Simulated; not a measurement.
# NaCrO2 (R-3m): from the first guess to the electronic structure

What volume does NaCrO2 (R-3m) take, and is it a metal or an insulator at this level? The pressure is brought towards zero step by step, and the electronic structure follows.

Method: DFT PBE, scalar-relativistic, plane waves, PAW.

Spin polarisation is switched off on purpose; where the compound carries moments, volume, stiffness and gap are then not the real material's.

**The experiment to reproduce.**

“Thermal Expansion in Layered NaxMO2”, 2018, pmc:5838218 quotes, for a powder of NaCrO2 at 300 K: lattice constant a 2.97247 ± 0.00003 Å; lattice constant c 15.9654 ± 0.00018 Å.

The runs below are set against these values where they give the same quantity.

**1. Starting point**

It takes space group R-3m (No. 166, trigonal). The conventional cell has a = 2.991 Å, b = 2.991 Å, c = 15.762 Å, α = 90.00°, β = 90.00°, γ = 120.00°. Na (site symmetry -3m) has 6 O at 2.34 Å as nearest neighbours. Cr (site symmetry -3m) has 6 O at 2.02 Å as nearest neighbours. O (site symmetry 3m) is surrounded by 3 Cr at 2.02 Å and 3 Na at 2.34 Å.

Coordinates:

```cif
data_structure
_symmetry_space_group_name_H-M 'R-3m:H'
_symmetry_Int_Tables_number 166
_cell_length_a 2.9908
_cell_length_b 2.9908
_cell_length_c 15.7623
_cell_angle_alpha 90.000
_cell_angle_beta 90.000
_cell_angle_gamma 120.000
_cell_volume 122.10
loop_
_atom_site_label
_atom_site_type_symbol
_atom_site_symmetry_multiplicity
_atom_site_Wyckoff_symbol
_atom_site_fract_x
_atom_site_fract_y
_atom_site_fract_z
_atom_site_occupancy
Na1 Na 3 b 0.33333 0.66667 0.16667 1
Cr1 Cr 3 a 0.00000 0.00000 0.00000 1
O1 O 6 c 0.00000 0.00000 0.26720 1
```

**2. Relaxing cell and atoms**

input.yaml

```yaml
crystal:
  lattice:
    - [1.4954021916, 0.8633708578, 5.2541103959]
    - [-1.4954021916, 0.8633708578, 5.2541103959]
    - [0.0, -1.7267417157, 5.2541103959]
  atoms:
    - { symbol: Na, position: [0.5, 0.5, 0.5] }
    - { symbol: Cr, position: [0.0, 0.0, 0.0] }
    - { symbol: O, position: [0.26719628, 0.26719628, 0.26719628] }
    - { symbol: O, position: [0.73280372, 0.73280372, 0.73280372] }
basis:
  ecutwfc: 420
  ecutrho_ratio: 4
kpoints:
  mp_grid: { grid: [14, 14, 14] }
hamiltonian:
  xc: pbe
scf:
  occupations: { method: gaussian, width: 0.05 }
output:
  forces: true
  stress: true
  eigenvalues: true
relax:
  f_tol: 0.01
  max_steps: 60
  cell: { stress_tol: 0.04 }
```

Started as:

```bash
dft run input.yaml --threads 1 --pin off --max-ram 2560MiB --backend cpu --events-out ev --progress --plain --runs-dir out
```

Log:

```text
Warning: RAYON_NUM_THREADS=1 ignored (pool sized by the plan → 1); use --threads N
basis.fft_grid_basis auto: the FFT boxes are laid along the combinations [[1, 0, -1], [0, 1, -1], [0, 0, 1]] of the cell's own vectors, 2.991, 2.991 and 5.531 Å long. The dense box has 20×20×40 points. Along the cell's own vectors, as sized, it would have 40×40×40, 4.00 times as many. Of the 12 symmetry operations that the crystal satisfies within crystal.symmetry.tolerance (time reversal apart; of a slab, those that keep its plane) the dense box along the cell's own vectors carries 12, and the one as laid loses 8 of those. basis.fft_grid_basis: typed keeps the cell's own vectors: state it where this run's energies or levels are differenced outside the engine with another run's, or held beside a run that keeps those vectors.
Engine: dft, x86_64-unknown-linux-gnu
Pseudopotentials: kind: paw
Pseudopotential: Na, paw, valence charge 9, recommended cutoff 420 eV (normal), Na.paw
Pseudopotential: Cr, paw, valence charge 14, recommended cutoff 420 eV (normal), Cr.paw
Pseudopotential: O, paw, valence charge 6, recommended cutoff 420 eV (normal), O.paw
Functional definition: PBE
  parameter kappa = 0.804
  parameter beta = 0.06672455060314922
  exchange = pbe_x(kappa = kappa, mu = beta*pi^2/3)
  correlation = pbe_c(beta = beta)
Crystal: 4 atoms, lattice volume = 40.701 Å³
Basis set: ecut = 420 eV, 791 PW (Γ), FFT grids on a1−a3, a2−a3, a3, exchange–correlation on 40×40×80 points (8 copies of the dense FFT grid, shifted against one another)
Bands: 22, of which v1, the nominal top of the filled ones, is band 18 counted from 1 (17 counted from 0)
Symmetry: 12 space group operations
Space group: R-3m (ITA 166), of the structure as read, at distance tolerance 3.4e-5 Å
k-points: 288 of 2744
Non-local potential: Na, projectors of the file, l = 0: 3, l = 1: 2, l = 2: 1
Non-local potential: Cr, projectors of the file, l = 0: 3, l = 1: 2, l = 2: 3, l = 3: 1
Non-local potential: O, projectors of the file, l = 0: 2, l = 1: 2, l = 2: 1
PAW form: soft (Blöchl's): semilocal exchange-correlation on the pseudo side does not see the compensation charge
PAW one-centre angular grid: Na, 110 points (default); XC on 64 Gauss nodes
PAW one-centre angular grid: Cr, 590 points (default); XC on 64 Gauss nodes
PAW one-centre angular grid: O, 110 points (default); XC on 64 Gauss nodes
Initial density: superposition of atomic densities (neutral atoms: chi_scale 0, normalization atom), corrected by the library's trained network
Initial wavefunctions: pseudopotential atomic-orbital guess
Functional: x = pbe(κ = 0.804, μ = 0.2195149727645171), c = pbe(β = 0.06672455060314922)
SCF iter   1: F=—  HF=-6000.387579 eV  |F-HF|=—  |Δ(HF+E_count)|=         —  Δρ=4.08e-3  dr2=2.44e-3  ethr=1.77e-3  ⟨swp⟩=4.7  Hψ=23373  notcnv=0
preconditioner: auto → LDOS  [metal: Δε(μ)=0.000 eV  Ē_g=13.771 eV  σ=0.050 eV  W_gap=0.00  n_scr=16 (ndim 8)  ℏωp=29.1 eV  f_vac=0.047  D(μ)=6.65/eV (n_scr^D=110)  β→1.0]
SCF iter   2: F=—  HF=-6000.390983 eV  |F-HF|=—  |Δ(HF+E_count)|=   3.40e-3  Δρ=3.46e-3  dr2=2.30e-3  ethr=6.96e-6  ⟨swp⟩=2.6  Hψ=14300  notcnv=0
SCF iter   3: F=—  HF=-6000.390253 eV  |F-HF|=—  |Δ(HF+E_count)|=   7.30e-4  Δρ=1.35e-3  dr2=3.28e-4  ethr=6.56e-6  ⟨swp⟩=2.0  Hψ=10176  notcnv=0
SCF iter   4: F=—  HF=-6000.390149 eV  |F-HF|=—  |Δ(HF+E_count)|=   1.04e-4  Δρ=3.03e-4  dr2=1.90e-5  ethr=9.38e-7  ⟨swp⟩=1.1  Hψ=6359  notcnv=0
SCF iter   5: F=—  HF=-6000.390125 eV  |F-HF|=—  |Δ(HF+E_count)|=   2.35e-5  Δρ=4.11e-5  dr2=3.24e-7  ethr=5.42e-8  ⟨swp⟩=2.6  Hψ=10041  notcnv=0
SCF iter   6: F=-6000.390125 eV  HF=-6000.390125 eV  |F-HF|=5.15e-9  |Δ(HF+E_count)|=   5.52e-8  Δρ=6.33e-6  dr2=1.42e-8  ethr=2.86e-10  ⟨swp⟩=4.7  Hψ=21561  notcnv=0
SCF 1 converged in 6 iterations: F = -6000.390125 eV  dr2 = 1.42e-8
relax step   1: F+E_penalty+E_count = -6000.39012503 eV  Δ(F+E_penalty+E_count) = +0.000e0 eV  max|allowed force component| = 2.990e-1 eV/Å  Δτ_max = 0.0000 Å  P = -4.415 GPa  Ω = 40.701 Å³  (6 SCF iters, dr2 threshold 1.00e-7 eV, accepted)
Crystal: 4 atoms, lattice volume = 39.890 Å³
Basis set: ecut = 420 eV, 793 PW (Γ), FFT grids on a1−a3, a2−a3, a3, exchange–correlation on 40×40×80 points (8 copies of the dense FFT grid, shifted against one another)
Initial density: handed on by an earlier stage of this run
Initial wavefunctions: those handed on with the density
iter 1 solved again at ethr=7.54e-5 eV; its pass at ethr=3.10e-3 eV (dr2=2.64e-2 eV) is discarded
SCF iter   1: F=—  HF=-6000.531486 eV  |F-HF|=—  |Δ(HF+E_count)|=         —  Δρ=1.13e-2  dr2=2.67e-2  ethr=7.54e-5  ⟨swp⟩=1.0  Hψ=32752  notcnv=0
preconditioner: auto → LDOS  [metal: Δε(μ)=0.003 eV  Ē_g=13.880 eV  σ=0.050 eV  W_gap=0.03  n_scr=16 (ndim 8)  ℏωp=29.4 eV  f_vac=0.044  D(μ)=4.54/eV (n_scr^D=60)  β→1.0]
SCF iter   2: F=—  HF=-6000.549582 eV  |F-HF|=—  |Δ(HF+E_count)|=   1.81e-2  Δρ=2.06e-2  dr2=7.01e-2  ethr=7.54e-5  ⟨swp⟩=2.0  Hψ=12677  notcnv=0  recentre
SCF iter   3: F=—  HF=-6000.526210 eV  |F-HF|=—  |Δ(HF+E_count)|=   2.34e-2  Δρ=2.41e-3  dr2=1.41e-3  ethr=7.54e-5  ⟨swp⟩=2.0  Hψ=12041  notcnv=0
SCF iter   4: F=—  HF=-6000.526312 eV  |F-HF|=—  |Δ(HF+E_count)|=   1.02e-4  Δρ=4.17e-4  dr2=9.85e-5  ethr=4.02e-6  ⟨swp⟩=1.7  Hψ=8119  notcnv=0
SCF iter   5: F=—  HF=-6000.526231 eV  |F-HF|=—  |Δ(HF+E_count)|=   8.14e-5  Δρ=2.33e-4  dr2=2.14e-5  ethr=2.81e-7  ⟨swp⟩=2.1  Hψ=8193  notcnv=0
SCF iter   6: F=—  HF=-6000.526227 eV  |F-HF|=—  |Δ(HF+E_count)|=   3.59e-6  Δρ=5.21e-5  dr2=7.37e-7  ethr=6.11e-8  ⟨swp⟩=2.9  Hψ=10563  notcnv=0
SCF iter   7: F=-6000.526227 eV  HF=-6000.526227 eV  |F-HF|=3.68e-8  |Δ(HF+E_count)|=   9.53e-8  Δρ=1.71e-5  dr2=8.52e-8  ethr=1.14e-9  ⟨swp⟩=5.3  Hψ=25070  notcnv=0
SCF 2 converged in 7 iterations: F = -6000.526227 eV  dr2 = 8.52e-8
relax step   2: F+E_penalty+E_count = -6000.52622720 eV  Δ(F+E_penalty+E_count) = -1.361e-1 eV  max|allowed force component| = 5.697e-2 eV/Å  Δτ_max = 0.0252 Å  P = -3.201 GPa  Ω = 39.890 Å³  energy of the carried Pulay correction = +3.245e-3 eV  (7 SCF iters, dr2 threshold 4.00e-7 eV, accepted)
Crystal: 4 atoms, lattice volume = 38.995 Å³
Basis set: ecut = 420 eV, 769 PW (Γ), FFT grids on a1−a3, a2−a3, a3, exchange–correlation on 40×40×80 points (8 copies of the dense FFT grid, shifted against one another)
iter 1 solved again at ethr=9.92e-6 eV; its pass at ethr=3.10e-3 eV (dr2=3.47e-3 eV) is discarded
SCF iter   1: F=—  HF=-6000.547071 eV  |F-HF|=—  |Δ(HF+E_count)|=         —  Δρ=4.02e-3  dr2=3.51e-3  ethr=9.92e-6  ⟨swp⟩=1.0  Hψ=32696  notcnv=0
preconditioner: auto → LDOS  [metal: Δε(μ)=0.004 eV  Ē_g=14.013 eV  σ=0.050 eV  W_gap=0.05  n_scr=16 (ndim 8)  ℏωp=29.7 eV  f_vac=0.041  D(μ)=3.32/eV (n_scr^D=36)  β→1.0]
SCF iter   2: F=—  HF=-6000.548120 eV  |F-HF|=—  |Δ(HF+E_count)|=   1.05e-3  Δρ=4.82e-3  dr2=3.86e-3  ethr=9.92e-6  ⟨swp⟩=2.0  Hψ=12384  notcnv=0
SCF iter   3: F=—  HF=-6000.546737 eV  |F-HF|=—  |Δ(HF+E_count)|=   1.38e-3  Δρ=5.68e-4  dr2=1.27e-4  ethr=9.92e-6  ⟨swp⟩=2.0  Hψ=10598  notcnv=0
SCF iter   4: F=—  HF=-6000.546678 eV  |F-HF|=—  |Δ(HF+E_count)|=   5.92e-5  Δρ=2.61e-4  dr2=2.77e-5  ethr=3.63e-7  ⟨swp⟩=2.1  Hψ=9674  notcnv=0
SCF iter   5: F=—  HF=-6000.546675 eV  |F-HF|=—  |Δ(HF+E_count)|=   3.12e-6  Δρ=1.05e-4  dr2=3.32e-6  ethr=7.92e-8  ⟨swp⟩=2.0  Hψ=6789  notcnv=0
SCF iter   6: F=-6000.546675 eV  HF=-6000.546675 eV  |F-HF|=1.75e-7  |Δ(HF+E_count)|=   2.37e-7  Δρ=2.14e-5  dr2=1.97e-7  ethr=1.14e-9  ⟨swp⟩=3.0  Hψ=26591  notcnv=0
SCF 3 converged in 6 iterations: F = -6000.546675 eV  dr2 = 1.97e-7
relax step   3: F+E_penalty+E_count = -6000.54667457 eV  Δ(F+E_penalty+E_count) = -2.045e-2 eV  max|allowed force component| = 6.686e-3 eV/Å  Δτ_max = 0.0152 Å  P = -0.720 GPa  Ω = 38.995 Å³  energy of the carried Pulay correction = +6.904e-3 eV  (6 SCF iters, dr2 threshold 4.00e-7 eV, accepted)
[... 9 lines left out ...]
relax step   4: F+E_penalty+E_count = -6000.54791015 eV  Δ(F+E_penalty+E_count) = -1.236e-3 eV  max|allowed force component| = 3.848e-3 eV/Å  Δτ_max = 0.0024 Å  P = +0.026 GPa  Ω = 38.796 Å³  energy of the carried Pulay correction = +7.726e-3 eV  (5 SCF iters, dr2 threshold 4.00e-7 eV, accepted)
[... 8 lines left out ...]
relax step   5: F+E_penalty+E_count = -6000.54786633 eV  Δ(F+E_penalty+E_count) = +4.381e-5 eV  max|allowed force component| = 3.539e-4 eV/Å  Δτ_max = 0.0004 Å  P = +0.002 GPa  Ω = 38.807 Å³  energy of the carried Pulay correction = +7.680e-3 eV  (4 SCF iters, dr2 threshold 4.17e-9 eV, accepted)
[... 12 lines left out ...]
relax step   6: F+E_penalty+E_count = -6000.54777250 eV  Δ(F+E_penalty+E_count) = +9.384e-5 eV  max|allowed force component| = 1.396e-4 eV/Å  Δτ_max = 0.0000 Å  P = -0.051 GPa  Ω = 38.807 Å³  stress off target by 5.23e-1 GPa  SCF on the basis re-selected at this cell (its energy is not comparable with the rows above)  (8 SCF iters)
[... 11 lines left out ...]
relax step   7: F+E_penalty+E_count = -6000.54827490 eV  Δ(F+E_penalty+E_count) = -5.024e-4 eV  max|allowed force component| = 2.526e-3 eV/Å  Δτ_max = 0.0005 Å  P = +0.024 GPa  Ω = 38.771 Å³  energy of the carried Pulay correction = +1.328e-4 eV  (5 SCF iters, dr2 threshold 4.00e-7 eV, accepted)
[... 9 lines left out ...]
relax step   8: F+E_penalty+E_count = -6000.54823947 eV  Δ(F+E_penalty+E_count) = +3.543e-5 eV  max|allowed force component| = 1.043e-4 eV/Å  Δτ_max = 0.0003 Å  P = +0.002 GPa  Ω = 38.781 Å³  energy of the carried Pulay correction = +9.416e-5 eV  (5 SCF iters, dr2 threshold 4.66e-9 eV, accepted)
iter 1 solved again at ethr=2.44e-8 eV; its pass at ethr=3.10e-3 eV (dr2=8.53e-6 eV) is discarded
SCF iter   1: F=—  HF=-6000.547879 eV  |F-HF|=—  |Δ(HF+E_count)|=         —  Δρ=2.63e-4  dr2=6.24e-7  ethr=2.44e-8  ⟨swp⟩=3.0  Hψ=40717  notcnv=0
preconditioner: auto → LDOS  [metal: Δε(μ)=0.008 eV  Ē_g=14.021 eV  σ=0.050 eV  W_gap=0.09  n_scr=16 (ndim 8)  ℏωp=29.8 eV  f_vac=0.043  D(μ)=3.20/eV (n_scr^D=36)  β→1.0]
SCF iter   2: F=—  HF=-6000.548149 eV  |F-HF|=—  |Δ(HF+E_count)|=   2.69e-4  Δρ=9.92e-6  dr2=4.41e-8  ethr=1.78e-9  ⟨swp⟩=2.0  Hψ=11066  notcnv=0
SCF iter   3: F=—  HF=-6000.548149 eV  |F-HF|=—  |Δ(HF+E_count)|=   5.90e-9  Δρ=6.33e-6  dr2=6.24e-9  ethr=1.26e-10  ⟨swp⟩=2.0  Hψ=9119  notcnv=0
SCF iter   4: F=—  HF=-6000.548149 eV  |F-HF|=—  |Δ(HF+E_count)|=  4.25e-10  Δρ=4.09e-6  dr2=3.01e-9  ethr=1.78e-11  ⟨swp⟩=2.1  Hψ=10814  notcnv=0
SCF iter   5: F=—  HF=-6000.548149 eV  |F-HF|=—  |Δ(HF+E_count)|=  7.04e-10  Δρ=1.14e-6  dr2=3.88e-10  ethr=8.60e-12  ⟨swp⟩=1.0  Hψ=6336  notcnv=0
SCF iter   6: F=—  HF=-6000.548149 eV  |F-HF|=—  |Δ(HF+E_count)|=  7.19e-11  Δρ=4.16e-7  dr2=4.96e-11  ethr=1.11e-12  ⟨swp⟩=2.9  Hψ=11120  notcnv=0
SCF iter   7: F=-6000.548149 eV  HF=-6000.548149 eV  |F-HF|=7.28e-12  |Δ(HF+E_count)|=  6.37e-12  Δρ=1.47e-7  dr2=8.10e-12  ethr=1.00e-12  ⟨swp⟩=5.6  Hψ=24997  notcnv=0
SCF 9 converged in 7 iterations: F = -6000.548149 eV  dr2 = 8.10e-12
relax step   9: F+E_penalty+E_count = -6000.54814863 eV  Δ(F+E_penalty+E_count) = +9.084e-5 eV  max|allowed force component| = 3.870e-5 eV/Å  Δτ_max = 0.0000 Å  P = -0.000 GPa  Ω = 38.781 Å³  stress off target by 2.93e-2 GPa  SCF on the basis re-selected at this cell (its energy is not comparable with the rows above)  (7 SCF iters)
basis re-selected at this cell: Δ(F+E_penalty+E_count) = +9.084e-5 eV, ΔP = -0.002 GPa vs the last step (what re-selecting the basis moved, of the pressure what is left beyond the Pulay correction that the steps carried, after the strain that the cell walked since its last selection, with what the two solves' SCF thresholds leave and, on support functions, any second-order correction that the steps lacked; it is no measure of the basis error at this ecutwfc). This SCF's stress stands 2.93e-2 GPa from its target on what of the cell is left free (relax.cell.stress_tol is 4.00e-2 GPa) and its largest allowed force component is 3.87e-5 eV/Å (relax.f_tol is 1.00e-2 eV/Å): within both
SCF converged after 7 iterations
Free energy (F): -6000.548149 eV
Harris-Foulkes:  -6000.548149 eV  (|F-HF|=7.28e-12)
Internal energy: -6000.544153 eV  (E = F + TS)
E sigma→0 (E₀):  -6000.546151 eV
Entropy (-TS):   -0.003995 eV (-0.999 meV/atom)
Fermi energy:    12.049699 eV
--- Per-component energies (eV) ---
  E_band       = -381.245544
  E_kinetic    = 814.901102
  E_local      = -3244.797903  (includes V_loc(G=0)·N_el)
  E_nonlocal   = 289.935990
  E_hartree    = 1261.803235
  E_xc         = -327.073954
  E_vxc        = -417.786403  (∫ρ·V_xc dr)
  E_paw        = -1772.636550  (= ΣΔE_a)
  E_vpaw       = -347.109888  (= ΣTr[D̂ρ^β])
  E_aug_tail   = 0.004983  (compensation charges beyond the density's cutoff)
  E_ewald      = -3022.681058
  E_smearing   = -0.003995  (= −TS)
  E_closure    = -0.000000  (closes the sum)
  Σ components = -6000.548149   (vs F -6000.548149, Δ=0.00e0)
--- Forces (eV/Å), atoms counted from 1 ---
  atom   1  Na    -0.00000000     0.00000000    -0.00000000
  atom   2  Cr     0.00000000     0.00000000    -0.00000000
  atom   3  O     -0.00000000     0.00000000    -0.00003870
  atom   4  O      0.00000000    -0.00000000     0.00003870
  max |Σ_I F_I| component: 1.31e-31 eV/Å
--- Stress (GPa, compression-positive) ---
       -0.014868       0.000000      -0.000000
        0.000000      -0.014868      -0.000000
       -0.000000      -0.000000       0.029271
  P = ⅓ Tr σ = -0.0002 GPa (-0.002 kbar)
--- Band table (eV; the first three rows and the last of 288) ---
  k-point 0: bands = ["-60.5804", "-40.2211", "-31.8582", "-31.8582", "-31.8499", "-12.2072", "-12.0158", "-12.0158", "-8.4480", "-7.0889", "4.3356", "6.6639", "6.6639", "8.1716", "9.0854", "9.0854", "11.3313", "11.3313", "11.7719", "14.1938", "14.1938", "14.9749"]
  k-point 1: bands = ["-60.5786", "-40.2189", "-31.8722", "-31.8613", "-31.8471", "-12.1994", "-12.0373", "-12.0196", "-8.3838", "-7.0919", "4.4301", "6.4932", "6.6910", "8.2816", "8.7373", "8.9622", "11.3640", "11.4435", "11.8090", "14.0867", "14.1895", "15.2164"]
  k-point 2: bands = ["-60.5737", "-40.2128", "-31.9115", "-31.8699", "-31.8392", "-12.1777", "-12.0963", "-12.0303", "-8.2037", "-7.0981", "4.6961", "6.1472", "6.7602", "7.9242", "8.4331", "8.6826", "11.3449", "11.6934", "11.9514", "13.8567", "14.1883", "15.8546"]
  k-point 287: bands = ["-60.5803", "-40.2211", "-31.8582", "-31.8582", "-31.8497", "-12.2326", "-12.0158", "-12.0158", "-8.1865", "-7.3642", "5.0230", "6.6868", "6.6868", "6.9684", "9.0334", "9.0334", "11.3358", "11.3358", "12.0442", "14.2323", "14.2323", "16.6011"]
--- Relaxed structure (7 steps of the walk, 7 accepted, 2 SCFs on fresh bases) ---
  F+E_penalty+E_count = -6000.54814863 eV   max|allowed force component| = 3.870e-5 eV/Å   (the final SCF, on the basis selected at the relaxed cell)
  cell:  # Å, volume = 38.7812 Å³
    - [1.4223179274609479, 0.8211756382752543, 5.533971547333047]
    - [-1.4223179274609479, 0.8211756382752543, 5.533971547333047]
    - [3.2612440112068454e-33, -1.6423512766031725, 5.5339715473252316]
  atoms:
    - { symbol: Na, position: [0.5, 0.5, 0.49999999999999994] }
    - { symbol: Cr, position: [4.299023727808191e-20, 4.299023727808164e-20, 4.2990237275894666e-20] }
    - { symbol: O, position: [0.26449161328222387, 0.26449161328222387, 0.2644916132822238] }
    - { symbol: O, position: [0.7355083867177764, 0.7355083867177764, 0.7355083867177763] }
```

Run time: 1.7 min. Hardware: 1 thread of Intel Xeon Platinum 8223CL at 3.00GHz (Skylake/Cascade Lake), shared host; peak memory 0.57 GiB.

How the relaxation went:

| step | energy from step 1 (meV/atom) | largest force component (eV/Å) | pressure (GPa) | volume (Å³/atom) |
| --- | --- | --- | --- | --- |
| 1 | 0.0 | 0.299 | -4.42 | 10.175 |
| 2 | -34.0 | 0.057 | -3.20 | 9.972 |
| 3 | -39.1 | 0.007 | -0.72 | 9.749 |
| 4 | -39.4 | 0.004 | 0.03 | 9.699 |
| 5 | -39.4 | 0.000 | 0.00 | 9.702 |
| 6 | -39.4 | 0.000 | -0.05 | 9.702 |
| 7 | -39.5 | 0.003 | 0.02 | 9.693 |
| 8 | -39.5 | 0.000 | 0.00 | 9.695 |
| 9 | -39.5 | 0.000 | 0.00 | 9.695 |

Step 1 is the start. Step 6 repeats a cell on a basis chosen anew, so the energy can jump there without a move. Step 9 repeats the geometry before it on a plane-wave basis chosen anew for the final cell, which leaves the energy as it was. The run keeps the 12 symmetry operations that it found, so it can't reach a distortion that breaks them.

In short: volume 9.695 Å³/atom, pressure 0.00 GPa, no gap.

**3. The cell, before and after**

How the cell compares, before and after:

| cell as typed | before | after | change |
| --- | --- | --- | --- |
| a (Å) | 5.531 | 5.773 | +4.4 % |
| b (Å) | 5.531 | 5.773 | +4.4 % |
| c (Å) | 5.531 | 5.773 | +4.4 % |
| α (°) | 31.37 | 28.53 | -2.85° |
| β (°) | 31.37 | 28.53 | -2.85° |
| γ (°) | 31.37 | 28.53 | -2.85° |
| volume (Å³/atom) | 10.175 | 9.695 | -4.7 % |
| shortest distance (Å) | 2.017 | 2.001 | -0.8 % |
| space group | R-3m | R-3m | same |

(Part 1 of 2 ends here.)
